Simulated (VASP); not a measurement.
**A VASP 6.6.1 single-point calculation on ZnCdS$_{2}$**

INCAR

```
ENCUT = 520
NELM = 120
LREAL = Auto
LCHARG = .FALSE.
IBRION = -1
PREC = Accurate
EDIFF = 1E-7
GGA = PE
NBANDS = 30
NSW = 0
LWAVE = .FALSE.
ISMEAR = -1
LASPH = .TRUE.
ISIF = 2
SIGMA = 0.02
```

KPOINTS

```
KPOINTS created by Atomic Simulation Environment
0
Gamma
6 6 4
0 0 0
```

POSCAR

```
Zn Cd S
 1.0000000000000000
     3.9570878725964937    0.0000000000000000   -0.0000000000000000
     0.0000000000000000    3.9570878725964937    0.0000000000000000
    -0.0000000000000000    0.0000000000000000    5.7008858472882045
 Zn  Cd  S
   1   1   2
Cartesian
  0.0000000000000000  0.0000000000000000  2.8504429236441027
  1.9785439362982469  1.9785439362982469  0.0000000000000000
  1.9785439362982469  0.0000000000000000  1.5732352372504232
  0.0000000000000000  1.9785439362982469  4.1276506100377821
```

The recommended PBE PAW datasets give the neutral cell 36 valence electrons.

Command

```
mpirun -np 1 vasp_std
```

OSZICAR

```
N       E                     dE             d eps       ncg     rms          rms(c)
DAV:   1     0.272388645066E+03    0.27239E+03   -0.16633E+04  1800   0.127E+03
DAV:   2     0.101408335174E+02   -0.26225E+03   -0.24506E+03  1830   0.318E+02
DAV:   3    -0.134364876993E+02   -0.23577E+02   -0.23293E+02  2144   0.962E+01
DAV:   4    -0.139030321538E+02   -0.46654E+00   -0.46590E+00  2068   0.136E+01
DAV:   5    -0.139092978546E+02   -0.62657E-02   -0.62651E-02  2214   0.153E+00    0.105E+01
DAV:   6    -0.129341956125E+02    0.97510E+00   -0.13435E+00  2616   0.248E+01    0.800E+00
DAV:   7    -0.129182623403E+02    0.15933E-01   -0.89368E-01  2122   0.618E+00    0.407E+00
DAV:   8    -0.129137567790E+02    0.45056E-02   -0.80297E-02  2126   0.317E+00    0.677E-01
DAV:   9    -0.129134402382E+02    0.31654E-03   -0.56019E-03  2076   0.911E-01    0.219E-01
DAV:  10    -0.129136553331E+02   -0.21509E-03   -0.10248E-03  2082   0.291E-01    0.867E-02
DAV:  11    -0.129138778168E+02   -0.22248E-03   -0.35011E-04  2070   0.182E-01    0.690E-02
DAV:  12    -0.129138869153E+02   -0.90985E-05   -0.63671E-05  2040   0.747E-02    0.729E-03
DAV:  13    -0.129138884446E+02   -0.15293E-05   -0.77965E-06  2150   0.175E-02    0.599E-03
DAV:  14    -0.129138894119E+02   -0.96724E-06   -0.13672E-06  2022   0.552E-03    0.170E-03
DAV:  15    -0.129138894271E+02   -0.15253E-07   -0.73882E-08  1774   0.221E-03
   1 F= -.12913889E+02 E0= -.12913889E+02  d E =-.357423E-11
```

From OUTCAR

```
k-points           NKPTS =     30   k-points in BZ     NKDIM =     30   number of bands    NBANDS=     30

   NELECT =      36.0000    total number of electrons

   dimension x,y,z NGX =    30 NGY =   30 NGZ =   42
   dimension x,y,z NGXF=    60 NGYF=   60 NGZF=   84

  energy-cutoff  :      520.00
  volume of cell :       89.27
      direct lattice vectors                 reciprocal lattice vectors
     3.957087873  0.000000000  0.000000000     0.252711093  0.000000000  0.000000000
     0.000000000  3.957087873  0.000000000     0.000000000  0.252711093  0.000000000
     0.000000000  0.000000000  5.700885847     0.000000000  0.000000000  0.175411335

 k-points in reciprocal lattice and weights: KPOINTS created by Atomic Simulation Env
   0.00000000  0.00000000  0.00000000       0.007
   0.16666667  0.00000000  0.00000000       0.028
   0.33333333  0.00000000  0.00000000       0.028
   0.50000000  0.00000000  0.00000000       0.014
   0.16666667  0.16666667  0.00000000       0.028
   0.33333333  0.16666667  0.00000000       0.056
   0.50000000  0.16666667  0.00000000       0.028
   0.33333333  0.33333333  0.00000000       0.028
   ...

 E-fermi :   2.1273

 k-point     1 :       0.0000    0.0000    0.0000
  band No.  band energies     occupation
      1     -11.0614      2.00000
      2     -10.1534      2.00000
      3      -5.9430      2.00000
      4      -5.9430      2.00000
      5      -5.8203      2.00000
      6      -5.7829      2.00000
      7      -5.5941      2.00000
      8      -4.4376      2.00000
      9      -4.4376      2.00000
     10      -4.3565      2.00000
     11      -4.1566      2.00000
     12      -4.0992      2.00000
     13      -2.6376      2.00000
     14      -0.3877      2.00000
     15      -0.3877      2.00000
     16       1.5179      2.00000
     17       1.6864      2.00000
     18       1.6864      2.00000
     19       3.1358      0.00000
     20       5.2845      0.00000
     21       5.8732      0.00000
     22       8.1802      0.00000
     23       8.1827      0.00000
     24       8.1827      0.00000
     25      11.3643      0.00000
     26      12.9201      0.00000
     27      12.9201      0.00000
     28      13.1987      0.00000
     29      13.2811      0.00000
     30      13.6454      0.00000

 k-point     2 :       0.1667    0.0000    0.0000
  band No.  band energies     occupation
      1     -10.9545      2.00000
      2     -10.1593      2.00000
      3      -5.9664      2.00000
      4      -5.9348      2.00000
      5      -5.7637      2.00000
      6      -5.7256      2.00000
      7      -5.6183      2.00000
      8      -4.4608      2.00000
      9      -4.4375      2.00000
     10      -4.3045      2.00000
     11      -4.1182      2.00000
     12      -4.0846      2.00000
     13      -2.6189      2.00000
     14      -0.9211      2.00000
     15      -0.2163      2.00000
     16       0.5577      2.00000
     17       1.2625      2.00000
     18       1.6095      2.00000
     19       4.1232      0.00000
     20       5.6068      0.00000
     21       6.6047      0.00000
     22       7.8663      0.00000
     23       8.3758      0.00000
     24       8.5676      0.00000
     25      10.9870      0.00000
     26      11.7177      0.00000
     27      12.2114      0.00000
     28      12.3992      0.00000
     29      12.9833      0.00000
     30      14.3110      0.00000

 ...

  Total        1.1414602      1.1414602      1.1296236      0.0000000      0.0000000     -0.0000000
  in kB       20.4869648     20.4869648     20.2745207      0.0000000      0.0000000     -0.0000000
  external PRESSURE =      20.4161501 kB  Pullay stress =       0.0000000 kB

 POSITION                                       TOTAL-FORCE (eV/Angst)
 -----------------------------------------------------------------------------------
      0.00000      0.00000      2.85044        -0.000000     -0.000000      0.000000
      1.97854      1.97854      0.00000         0.000000      0.000000      0.000000
      1.97854      0.00000      1.57324         0.000000     -0.000000     -0.010331
      0.00000      1.97854      4.12765         0.000000     -0.000000      0.010331
 -----------------------------------------------------------------------------------
    total drift:                                0.000000      0.000000      0.000000

  FREE ENERGIE OF THE ION-ELECTRON SYSTEM (eV)
  ---------------------------------------------------
  free  energy   TOTEN  =       -12.9138894271 eV

  energy  without entropy=      -12.9138894271  energy(sigma->0) =      -12.91388943
```

It converged. Results: gap between bands v and c on the k mesh 1.45 eV; least direct gap on the k mesh 1.45 eV; pressure 2.0 GPa; largest force 0.01 eV/Å. Band v is the last that the valence electrons fill when counted band by band, and c is the next.

On sound settings PBE gives a gap of 1.45 eV on its mesh and a pressure of 2.0 GPa for the intended cell.

The run took about 1.8 min on one core of a shared host (Intel Xeon Platinum 8488C) and held 0.21 GiB at most.
